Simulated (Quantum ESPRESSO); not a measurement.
# CuCl2 (P4/mmm) in Quantum ESPRESSO: equation of state

How stiff is CuCl2 in PBEsol, and what volume does it want? The cell is scaled to several volumes.

All numbers are computed with Quantum ESPRESSO 7.5; they aren't measurements. Logs are shortened: lines on timing, memory, paths and dates and some standing lists are left out, and cuts for length are marked.

### 1 The crystal as given

It takes space group P4/mmm (No. 123, tetragonal). The conventional cell has a = 4.521 Å, b = 4.521 Å, c = 4.318 Å, α = 90.00°, β = 90.00°, γ = 90.00°. Cu (site symmetry 4/mmm) has 4 Cl at 2.26 Å as nearest neighbours. Cl (site symmetry mmm) has 2 Cu at 2.26 Å as nearest neighbours.

Measurements of this composition are mostly on another form, of space group No. 12.

### 2 Single point, PBEsol, 27.65 Å³/atom

Contents of pw.in:

```
&CONTROL
  calculation = 'scf'
  prefix = 'pwscf'
  outdir = './tmp'
  pseudo_dir = './pseudo'
  tstress = .true.
  disk_io = 'nowf'
/
&SYSTEM
  ibrav = 0
  nat = 3
  ntyp = 2
  ecutwfc = 56
  ecutrho = 448
  nbnd = 24
  occupations = 'smearing'
  smearing = 'fd'
  degauss = 0.00367493
/
&ELECTRONS
  conv_thr = 6d-10
  electron_maxstep = 120
  mixing_beta = 0.5
/
ATOMIC_SPECIES
Cu    63.5460 cu_pbesol_v1.2.uspp.F.UPF
Cl    35.4500 cl_pbesol_v1.4.uspp.F.UPF
CELL_PARAMETERS angstrom
   4.4283639832    0.0000000000    0.0000000000
   0.0000000000    4.4283639832    0.0000000000
   0.0000000000    0.0000000000    4.2295706966
ATOMIC_POSITIONS crystal
Cu     0.0000000000    0.0000000000    0.0000000000
Cl     0.0000000000    0.5000000000    0.0000000000
Cl     0.5000000000    0.0000000000    0.0000000000
K_POINTS automatic
6 6 6 0 0 0
```

Potentials or basis: GBRV 1.5 PBEsol.

Command:

```bash
OMP_NUM_THREADS=1 mpirun -n 2 pw.x -nk 2 -in pw.in > pw.out
```

pw.out:

```text
This program is part of the open-source Quantum ESPRESSO suite
     for quantum simulation of materials; please cite
         "P. Giannozzi et al., J. Phys.:Condens. Matter 21 395502 (2009);
         "P. Giannozzi et al., J. Phys.:Condens. Matter 29 465901 (2017);
         "P. Giannozzi et al., J. Chem. Phys. 152 154105 (2020);
     in publications or presentations arising from this work. More details at

     Message from routine setup:
     using ibrav=0 with symmetry is DISCOURAGED, use correct ibrav instead

     K-points division:     npool     =       2
     Subspace diagonalization in iterative solution of the eigenvalue problem:
     a serial algorithm will be used

     G-vector sticks info
     --------------------
     sticks:   dense  smooth     PW     G-vecs:    dense   smooth      PW
     Sum        2501    1245    373                89513    31635    5105

     Using Slab Decomposition

     bravais-lattice index     =            0
     lattice parameter (alat)  =       8.3684  a.u.
     unit-cell volume          =     559.7312 (a.u.)^3
     number of atoms/cell      =            3
     number of atomic types    =            2
     number of electrons       =        33.00
     number of Kohn-Sham states=           24
     kinetic-energy cutoff     =      56.0000  Ry
     charge density cutoff     =     448.0000  Ry
     scf convergence threshold =      6.0E-10
     mixing beta               =       0.5000
     number of iterations used =            8  plain     mixing
     Exchange-correlation= SLA  PW   PSX  PSC
                           (   1   4  10   8   0   0   0)

     celldm(1)=   8.368395  celldm(2)=   0.000000  celldm(3)=   0.000000
     celldm(4)=   0.000000  celldm(5)=   0.000000  celldm(6)=   0.000000

     crystal axes: (cart. coord. in units of alat)
               a(1) = (   1.000000   0.000000   0.000000 )
               a(2) = (   0.000000   1.000000   0.000000 )
               a(3) = (   0.000000   0.000000   0.955109 )

     reciprocal axes: (cart. coord. in units 2 pi/alat)
               b(1) = (  1.000000  0.000000  0.000000 )
               b(2) = (  0.000000  1.000000  0.000000 )
               b(3) = (  0.000000  0.000000  1.047001 )

     PseudoPot. # 1 for Cu read from file:
     cu_pbesol_v1.2.uspp.F.UPF
     Pseudo is Ultrasoft + core correction, Zval = 19.0
     Generated by new atomic code, or converted to UPF format
     Using radial grid of  867 points,  6 beta functions with:
                l(1) =   0
                l(2) =   0
                l(3) =   1
                l(4) =   1
                l(5) =   2
                l(6) =   2
     Q(r) pseudized with  8 coefficients,  rinner =    1.150   1.150   1.150
                                                       1.150   1.150

     PseudoPot. # 2 for Cl read from file:
     cl_pbesol_v1.4.uspp.F.UPF
     Pseudo is Ultrasoft + core correction, Zval =  7.0
     Generated by new atomic code, or converted to UPF format
     Using radial grid of  909 points,  6 beta functions with:
                l(1) =   0
                l(2) =   0
                l(3) =   1
                l(4) =   1
                l(5) =   2
                l(6) =   2
     Q(r) pseudized with  8 coefficients,  rinner =    1.300   1.300   1.300
                                                       1.300   1.300

     atomic species   valence    mass     pseudopotential
     Cu               19.00    63.54600     Cu( 1.00)
     Cl                7.00    35.45000     Cl( 1.00)

     16 Sym. Ops., with inversion, found

   Cartesian axes

     site n.     atom                  positions (alat units)
         1        Cu     tau(   1) = (   0.0000000   0.0000000   0.0000000  )
         2        Cl     tau(   2) = (   0.0000000   0.5000000   0.0000000  )
         3        Cl     tau(   3) = (   0.5000000   0.0000000   0.0000000  )

     number of k points=    40  Fermi-Dirac smearing, width (Ry)=  0.0037
                       cart. coord. in units 2pi/alat
        k(    1) = (   0.0000000   0.0000000   0.0000000), wk =   0.0092593
        k(    2) = (   0.0000000   0.0000000   0.1745001), wk =   0.0185185
        k(    3) = (   0.0000000   0.0000000   0.3490003), wk =   0.0185185
        k(    4) = (   0.0000000   0.0000000  -0.5235004), wk =   0.0092593
        k(    5) = (   0.0000000   0.1666667   0.0000000), wk =   0.0370370
        k(    6) = (   0.0000000   0.1666667   0.1745001), wk =   0.0740741
[... 32 lines left out ...]
        k(   39) = (  -0.5000000  -0.5000000   0.3490003), wk =   0.0185185
        k(   40) = (  -0.5000000  -0.5000000  -0.5235004), wk =   0.0092593

     Dense  grid:    89513 G-vectors     FFT dimensions: (  60,  60,  54)

     Smooth grid:    31635 G-vectors     FFT dimensions: (  40,  40,  40)

     Initial potential from superposition of free atoms

     starting charge      32.0000, renormalised to      33.0000

[... 63 lines left out ...]

          k = 0.0000-0.5000 0.3490 (  3954 PWs)   bands (ev):

  -110.0322 -67.7583 -67.7583 -67.2509 -12.7946 -12.5896  -3.9047  -2.1362
    -1.6138  -1.4409  -0.5833  -0.3890  -0.2783  -0.1429   0.8307   0.9507
     0.9790   7.2123   9.2104   9.9297  11.4802  12.3611  13.1644  13.2384

          k = 0.0000-0.5000-0.5235 (  3936 PWs)   bands (ev):

  -110.0322 -67.7583 -67.7583 -67.2509 -12.7842 -12.5795  -3.8930  -2.1221
    -1.6074  -1.5155  -0.7086  -0.3973  -0.2579  -0.1359   0.8778   0.8967
     0.9872   7.0271   9.1530  10.0783  11.5239  12.1233  12.8728  13.4416

          k = 0.1667 0.1667 0.0000 (  3962 PWs)   bands (ev):

  -110.0322 -67.7583 -67.7583 -67.2508 -13.2446 -12.2419  -3.2859  -2.7982
    -1.3392  -0.9580  -0.6479  -0.1573   0.0560   0.1062   0.4203   0.8188
     1.3250   5.3874   8.2234  10.5056  11.2577  11.7739  12.3346  13.6337

          k = 0.1667 0.1667 0.1745 (  3967 PWs)   bands (ev):

  -110.0322 -67.7583 -67.7583 -67.2508 -13.2329 -12.2339  -3.2687  -2.7885
    -1.3338  -1.0924  -0.6836  -0.1422   0.0548   0.0639   0.4448   0.7410
     1.3313   5.5643   8.4272   9.8054  11.5122  11.8748  12.4145  12.9768

          k = 0.1667 0.1667 0.3490 (  3945 PWs)   bands (ev):
[... 41 lines left out ...]
          k = 0.1667-0.5000 0.1745 (  3990 PWs)   bands (ev):

  -110.0322 -67.7583 -67.7583 -67.2508 -12.7564 -12.5993  -4.1319  -2.7022
    -2.0507  -1.2831  -0.8277  -0.0693   0.1030   0.3159   1.0602   1.0848
     1.5490   7.4944   9.2203   9.5736  11.1800  11.2452  12.4551  12.7356

          k = 0.1667-0.5000 0.3490 (  3970 PWs)   bands (ev):

  -110.0322 -67.7583 -67.7583 -67.2509 -12.7362 -12.5793  -4.1011  -2.6856
    -2.0269  -1.4292  -0.9814   0.0061   0.1316   0.1789   0.9583   1.0792
     1.5921   6.8913   9.2671   9.7975  11.3347  12.1817  12.4394  13.2662

          k = 0.1667-0.5000-0.5235 (  3952 PWs)   bands (ev):

  -110.0322 -67.7583 -67.7583 -67.2509 -12.7260 -12.5692  -4.0856  -2.6771
    -2.0147  -1.5029  -1.0625   0.0784   0.0894   0.1462   0.9051   1.0875
     1.6151   6.6096   9.3127   9.7412  11.4237  12.4300  12.9722  13.0193

          k = 0.3333 0.3333 0.0000 (  3980 PWs)   bands (ev):

  -110.0322 -67.7583 -67.7583 -67.2508 -12.8223 -12.4701  -4.4266  -3.0580
    -2.3786  -1.1396  -1.0357  -0.0637   0.4104   0.8073   1.0777   1.1639
     2.5957   7.4367   8.7852   9.6216  10.4062  11.1180  12.2620  12.4949

          k = 0.3333 0.3333 0.1745 (  3976 PWs)   bands (ev):

  -110.0322 -67.7583 -67.7583 -67.2508 -12.8118 -12.4609  -4.4067  -3.0544
    -2.3643  -1.2222  -1.0950  -0.0174   0.4201   0.7268   1.0070   1.1734
     2.6010   7.1849   8.5220   9.7742  10.8388  11.6479  11.6989  12.3624

          k = 0.3333 0.3333 0.3490 (  3956 PWs)   bands (ev):
[... 17 lines left out ...]
          k = 0.3333-0.5000 0.1745 (  3964 PWs)   bands (ev):

  -110.0322 -67.7583 -67.7583 -67.2508 -12.6327 -12.5779  -4.6905  -3.0990
    -2.5688  -1.2673  -1.1488  -0.0029   0.4267   0.8616   1.0955   1.4801
     2.9431   7.2307   9.1992   9.7733  10.5713  11.1543  11.6327  11.6463

          k = 0.3333-0.5000 0.3490 (  3964 PWs)   bands (ev):

  -110.0322 -67.7583 -67.7583 -67.2509 -12.6130 -12.5584  -4.6494  -3.0931
    -2.5371  -1.4070  -1.2898   0.1060   0.4472   0.7244   0.9744   1.4946
     2.9576   6.2283   9.4961   9.6590  10.5599  12.1368  12.3445  12.4198

          k = 0.3333-0.5000-0.5235 (  3956 PWs)   bands (ev):

  -110.0322 -67.7583 -67.7583 -67.2509 -12.6031 -12.5486  -4.6286  -3.0901
    -2.5210  -1.4776  -1.3615   0.1702   0.4580   0.6596   0.9225   1.5018
     2.9651   5.8411   9.2021   9.8073  10.6905  12.5259  12.9962  13.2168

          k =-0.5000-0.5000 0.0000 (  3940 PWs)   bands (ev):

  -110.0322 -67.7583 -67.7583 -67.2508 -12.5768 -12.5768  -5.0103  -3.1781
    -2.7824  -1.1923  -1.1923  -0.0389   0.4632   1.1721   1.1721   1.7538
     3.5742   8.0514   9.4546   9.4546   9.4678  11.0121  11.0122  11.9499

          k =-0.5000-0.5000 0.1745 (  3964 PWs)   bands (ev):

  -110.0322 -67.7583 -67.7583 -67.2508 -12.5672 -12.5672  -4.9888  -3.1761
    -2.7655  -1.2594  -1.2594   0.0108   0.4725   1.1021   1.1021   1.7593
     3.5776   7.0030   9.7404   9.7404  10.3886  10.5471  11.3138  11.3138

          k =-0.5000-0.5000 0.3490 (  3988 PWs)   bands (ev):

  -110.0322 -67.7583 -67.7583 -67.2509 -12.5478 -12.5478  -4.9456  -3.1722
    -2.7314  -1.3959  -1.3959   0.1218   0.4923   0.9827   0.9827   1.7703
     3.5847   5.8900   9.3421  10.1436  10.1436  11.6627  12.3480  12.3480

          k =-0.5000-0.5000-0.5235 (  3952 PWs)   bands (ev):

  -110.0322 -67.7583 -67.7583 -67.2509 -12.5381 -12.5381  -4.9237  -3.1702
    -2.7141  -1.4648  -1.4648   0.1843   0.5027   0.9316   0.9316   1.7758
     3.5882   5.4647   8.9737  10.2801  10.2801  12.0612  13.2935  13.2935

     the Fermi energy is     1.5759 ev

!    total energy              =    -469.97715699 Ry
     estimated scf accuracy    <          5.7E-11 Ry
     smearing contrib. (-TS)   =      -0.00192966 Ry
     internal energy E=F+TS    =    -469.97522733 Ry

     The total energy is F=E-TS. E is the sum of the following terms:
     one-electron contribution =    -491.70350436 Ry
     hartree contribution      =     253.19580339 Ry
     xc contribution           =     -57.01972701 Ry
     ewald contribution        =    -174.44779935 Ry

     convergence has been achieved in  15 iterations

     Computing stress (Cartesian axis) and pressure

     negative rho (up, down):  3.027E-02 0.000E+00
          total   stress  (Ry/bohr**3)                   (kbar)     P=        6.46
   0.00006748   0.00000000   0.00000000            9.93        0.00        0.00
   0.00000000   0.00006748   0.00000000            0.00        9.93        0.00
   0.00000000   0.00000000  -0.00000315            0.00        0.00       -0.46

=------------------------------------------------------------------------------=
   JOB DONE.
=------------------------------------------------------------------------------=
```

Wall time 59 s (2 MPI ranks of Intel Xeon Platinum 8375C at 2.90GHz (Ice Lake), shared host); peak memory 0.5 GiB.

Results:

```yaml
Free_energy: -6394.3650 eV
Pressure: 0.6 GPa
Band_gap_on_the_k_mesh: none (metal or under the smearing width)
```

Caveat: this functional lacks dispersion, which binds the layers, so the pressure and a relaxed spacing across them are unreliable; an odd number of electrons without spin polarisation forces a metal; a magnetic or distorted state may lie lower; the run has no spin polarisation; semilocal functionals often make such compounds metallic where correlation or magnetic order opens a gap, which also shifts bond lengths.

### 3 Single point, PBEsol, 28.24 Å³/atom

pw.in: that of step 2 with these lines changed.

```diff
@@ -28,5 +28,5 @@
 CELL_PARAMETERS angstrom
-   4.4283639832    0.0000000000    0.0000000000
-   0.0000000000    4.4283639832    0.0000000000
-   0.0000000000    0.0000000000    4.2295706966
+   4.4595506726    0.0000000000    0.0000000000
+   0.0000000000    4.4595506726    0.0000000000
+   0.0000000000    0.0000000000    4.2593573872
 ATOMIC_POSITIONS crystal
```

Potentials or basis: GBRV 1.5 PBEsol.

Command:

```bash
OMP_NUM_THREADS=1 mpirun -n 2 pw.x -nk 2 -in pw.in > pw.out
```

Wall time 49 s (2 MPI ranks of Intel Xeon Platinum 8375C at 2.90GHz (Ice Lake), shared host); peak memory 0.52 GiB.

The run converged. Its results:

| Quantity | Value |
| --- | --- |
| Free energy | -6394.3684 eV |
| Pressure | -0.2 GPa |
| Band gap on the k mesh | none (metal or under the smearing width) |

Caveat: this functional lacks dispersion, which binds the layers, so the pressure and a relaxed spacing across them are unreliable; an odd number of electrons without spin polarisation forces a metal; a magnetic or distorted state may lie lower; the run has no spin polarisation; semilocal functionals often make such compounds metallic where correlation or magnetic order opens a gap, which also shifts bond lengths.

### 4 Single point, PBEsol, 28.82 Å³/atom

pw.in: that of step 3 with these lines changed.

```diff
@@ -28,5 +28,5 @@
 CELL_PARAMETERS angstrom
-   4.4595506726    0.0000000000    0.0000000000
-   0.0000000000    4.4595506726    0.0000000000
-   0.0000000000    0.0000000000    4.2593573872
+   4.4903071663    0.0000000000    0.0000000000
+   0.0000000000    4.4903071663    0.0000000000
+   0.0000000000    0.0000000000    4.2887331940
 ATOMIC_POSITIONS crystal
```

Command:

```bash
OMP_NUM_THREADS=1 mpirun -n 2 pw.x -nk 2 -in pw.in > pw.out
```

Wall time 59 s (2 MPI ranks of Intel Xeon Platinum 8375C at 2.90GHz (Ice Lake), shared host); peak memory 0.52 GiB.

Results (log left out):

| Item | Value |
| --- | --- |
| Free energy | -6394.3628 eV |
| Pressure | -1.0 GPa |
| Band gap on the k mesh | none (metal or under the smearing width) |

Caveat: this functional lacks dispersion, which binds the layers, so the pressure and a relaxed spacing across them are unreliable; an odd number of electrons without spin polarisation forces a metal; a magnetic or distorted state may lie lower; the run has no spin polarisation; semilocal functionals often make such compounds metallic where correlation or magnetic order opens a gap, which also shifts bond lengths.

### 5 Single point, PBEsol, 29.41 Å³/atom

pw.in: that of step 4 with these lines changed.

```diff
@@ -28,5 +28,5 @@
 CELL_PARAMETERS angstrom
-   4.4903071663    0.0000000000    0.0000000000
-   0.0000000000    4.4903071663    0.0000000000
-   0.0000000000    0.0000000000    4.2887331940
+   4.5206480000    0.0000000000    0.0000000000
+   0.0000000000    4.5206480000    0.0000000000
+   0.0000000000    0.0000000000    4.3177120000
 ATOMIC_POSITIONS crystal
```

Command:

```bash
OMP_NUM_THREADS=1 mpirun -n 2 pw.x -nk 2 -in pw.in > pw.out
```

Wall time 61 s (2 MPI ranks of Intel Xeon Platinum 8375C at 2.90GHz (Ice Lake), shared host); peak memory 0.52 GiB.

Results (log left out):

* Free energy: -6394.3493 eV
* Pressure: -1.7 GPa
* Band gap on the k mesh: none (metal or under the smearing width)

Caveat: this functional lacks dispersion, which binds the layers, so the pressure and a relaxed spacing across them are unreliable; an odd number of electrons without spin polarisation forces a metal; a magnetic or distorted state may lie lower; the run has no spin polarisation; semilocal functionals often make such compounds metallic where correlation or magnetic order opens a gap, which also shifts bond lengths.

### 6 Single point, PBEsol, 30.00 Å³/atom

pw.in: that of step 5 with these lines changed.

```diff
@@ -28,5 +28,5 @@
 CELL_PARAMETERS angstrom
-   4.5206480000    0.0000000000    0.0000000000
-   0.0000000000    4.5206480000    0.0000000000
-   0.0000000000    0.0000000000    4.3177120000
+   4.5505869387    0.0000000000    0.0000000000
+   0.0000000000    4.5505869387    0.0000000000
+   0.0000000000    0.0000000000    4.3463069525
 ATOMIC_POSITIONS crystal
```

Potentials or basis: GBRV 1.5 PBEsol.

Command:

```bash
OMP_NUM_THREADS=1 mpirun -n 2 pw.x -nk 2 -in pw.in > pw.out
```

Run time: 56 s. Hardware: 2 MPI ranks of Intel Xeon Platinum 8375C at 2.90GHz (Ice Lake), shared host; peak memory 0.54 GiB.

It converged, with:

```
Free energy            : -6394.3288 eV
Pressure               : -2.3 GPa
Band gap on the k mesh : none (metal or under the smearing width)
```

Caveat: this functional lacks dispersion, which binds the layers, so the pressure and a relaxed spacing across them are unreliable; an odd number of electrons without spin polarisation forces a metal; a magnetic or distorted state may lie lower; the run has no spin polarisation; semilocal functionals often make such compounds metallic where correlation or magnetic order opens a gap, which also shifts bond lengths.

### 7 Single point, PBEsol, 30.59 Å³/atom

pw.in: that of step 6 with these lines changed.

```diff
@@ -28,5 +28,5 @@
 CELL_PARAMETERS angstrom
-   4.5505869387    0.0000000000    0.0000000000
-   0.0000000000    4.5505869387    0.0000000000
-   0.0000000000    0.0000000000    4.3463069525
+   4.5801370326    0.0000000000    0.0000000000
+   0.0000000000    4.5801370326    0.0000000000
+   0.0000000000    0.0000000000    4.3745305158
 ATOMIC_POSITIONS crystal
```

Command:

```bash
OMP_NUM_THREADS=1 mpirun -n 2 pw.x -nk 2 -in pw.in > pw.out
```

Wall time 56 s (2 MPI ranks of Intel Xeon Platinum 8375C at 2.90GHz (Ice Lake), shared host); peak memory 0.54 GiB.

It converged, with:

```yaml
Free_energy: -6394.3020 eV
Pressure: -2.8 GPa
Band_gap_on_the_k_mesh: none (metal or under the smearing width)
```

Caveat: this functional lacks dispersion, which binds the layers, so the pressure and a relaxed spacing across them are unreliable; an odd number of electrons without spin polarisation forces a metal; a magnetic or distorted state may lie lower; the run has no spin polarisation; semilocal functionals often make such compounds metallic where correlation or magnetic order opens a gap, which also shifts bond lengths.

### 8 Single point, PBEsol, 31.18 Å³/atom

pw.in: that of step 7 with these lines changed.

```diff
@@ -28,5 +28,5 @@
 CELL_PARAMETERS angstrom
-   4.5801370326    0.0000000000    0.0000000000
-   0.0000000000    4.5801370326    0.0000000000
-   0.0000000000    0.0000000000    4.3745305158
+   4.6093106665    0.0000000000    0.0000000000
+   0.0000000000    4.6093106665    0.0000000000
+   0.0000000000    0.0000000000    4.4023945187
 ATOMIC_POSITIONS crystal
```

Command:

```bash
OMP_NUM_THREADS=1 mpirun -n 2 pw.x -nk 2 -in pw.in > pw.out
```

Wall time 62 s (2 MPI ranks of Intel Xeon Platinum 8375C at 2.90GHz (Ice Lake), shared host); peak memory 0.56 GiB.

The run converged. Its results:

- Free energy: -6394.2698 eV
- Pressure: -3.2 GPa
- Band gap on the k mesh: none (metal or under the smearing width)

Caveat: this functional lacks dispersion, which binds the layers, so the pressure and a relaxed spacing across them are unreliable; an odd number of electrons without spin polarisation forces a metal; a magnetic or distorted state may lie lower; the run has no spin polarisation; semilocal functionals often make such compounds metallic where correlation or magnetic order opens a gap, which also shifts bond lengths.

### 9 Equation of state, PBEsol

Potentials or basis: GBRV 1.5 PBEsol.

No new run: the results of the series are fitted here.

Results:

```yaml
Equilibrium_volume: 28.15 Å³/atom
Bulk_modulus_at_fixed_shape_and_positions: 40 GPa
Pressure_derivative_of_the_bulk_modulus: 4.9
```

Energy against volume, from the lowest point:
| volume (Å³/atom) | energy (meV/atom) |
| --- | --- |
| 27.648 | 1.14 |
| 28.236 | 0.00 |
| 28.824 | 1.85 |
| 29.413 | 6.36 |
| 30.001 | 13.21 |
| 30.589 | 22.13 |
| 31.177 | 32.88 |

Caveat: the cell was scaled at fixed shape and fractional positions, which overstates the stiffness of a crystal with free parameters, most of all of layers and chains; this functional lacks dispersion, which binds the layers, so the pressure and a relaxed spacing across them are unreliable; the run has no spin polarisation.
